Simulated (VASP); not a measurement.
# ZrB: relaxation of cell and atoms with PBE

ZrB:

```
Zr B
1.0
     0.00000    2.32500    2.32500
     2.32500    0.00000    2.32500
     2.32500    2.32500    0.00000
Zr B
1 1
Cartesian
  0.0000 0.0000 0.0000
  2.3250 2.3250 2.3250
```

```
Program                : VASP 6.6.1
Task                   : relaxation of cell and atoms
Functional             : PBE
Potentials or basis    : VASP PAW PBE potentials, release 64 (Zr_sv, B)
Cutoff                 : 600 eV
k mesh                 : 8 × 8 × 8
Occupations            : fermi-dirac, width 0.05 eV
Spin                   : no spin polarisation
Ladder                 : gaps
Further INCAR settings : ALGO = Normal; EDIFF = 1e-06; IBRION = 2; EDIFFG = -0.005; NSW = 60; ISIF = 3
```

```
Relaxed volume                         : 14.76 Å³/atom
Relaxed cell                           : a = 3.469 Å, b = 3.469 Å, c = 3.469 Å, α = 60.00°, β = 60.00°, γ = 60.00°
Space group after relaxing (to 0.05 Å) : Fm-3m (No. 225)
Energy gained by relaxing              : 211.0 meV/atom
Ionic steps                            : 18
Pressure after relaxing                : 0.0 GPa
Band gap on the k mesh                 : none (metal or under the smearing width)
```

Step by step:
```tsv
step	energy change (eV)	largest force (eV/Å)	pressure (GPa)	volume (Å³)
1	0.0000	0.0000	35.17	25.14
2	0.1664	0.0000	-22.36	36.57
3	-0.4212	0.0000	-1.18	29.74
4	-0.4220	0.0000	-0.18	29.55
5	-0.4219	0.0000	0.31	29.46
6	-0.4219	0.0000	0.33	29.46
7	-0.4219	0.0000	0.31	29.46
8	-0.4219	0.0000	0.30	29.46
9	-0.4219	0.0000	0.30	29.46
10	-0.4219	0.0000	0.29	29.46
11	-0.4220	0.0000	0.30	29.46
12	-0.4220	0.0000	0.30	29.46
13	-0.4220	0.0000	0.30	29.47
14	-0.4220	0.0000	0.30	29.47
15	-0.4220	0.0000	0.27	29.47
16	-0.4220	0.0000	0.23	29.48
17	-0.4220	0.0000	0.17	29.49
18	-0.4220	0.0000	-0.01	29.52
```

Final structure:
```
CELL_PARAMETERS angstrom
0.00000 2.45307 2.45307
2.45307 0.00000 2.45307
2.45307 2.45307 0.00000
ATOMIC_POSITIONS crystal
Zr 0.00000 0.00000 0.00000
B 0.50000 0.50000 0.50000
```

Levels at points of the mesh, in eV from the Fermi level:
| k point | band 4 | band 5 | band 6 | band 7 | band 8 | band 9 | band 10 | band 11 |
| --- | --- | --- | --- | --- | --- | --- | --- | --- |
| (0.00, 0.00, 0.00) | -25.34 | -8.06 | 1.72 | 1.72 | 1.72 | 3.11 | 3.11 | 3.40 |
| (0.50, 0.00, 0.00) | -25.40 | -4.21 | -3.82 | -1.18 | -1.18 | 4.78 | 4.78 | 6.04 |
| (0.50, 0.50, 0.00) | -25.53 | -6.12 | -0.82 | -0.80 | 2.02 | 2.02 | 4.52 | 5.69 |

It took 58 s on 1 thread of Intel(R) Xeon(R) Platinum 8375C CPU @ 2.90GHz (Ice Lake), on a shared host, peak memory 0.17 GiB.

Caveat: the volume moved by over 15 % at a fixed basis, so the end points are rough; the volume moved by +17 % from the deposited cell, more than functionals usually miss. PBE usually gives volumes a little too large and moduli too small.
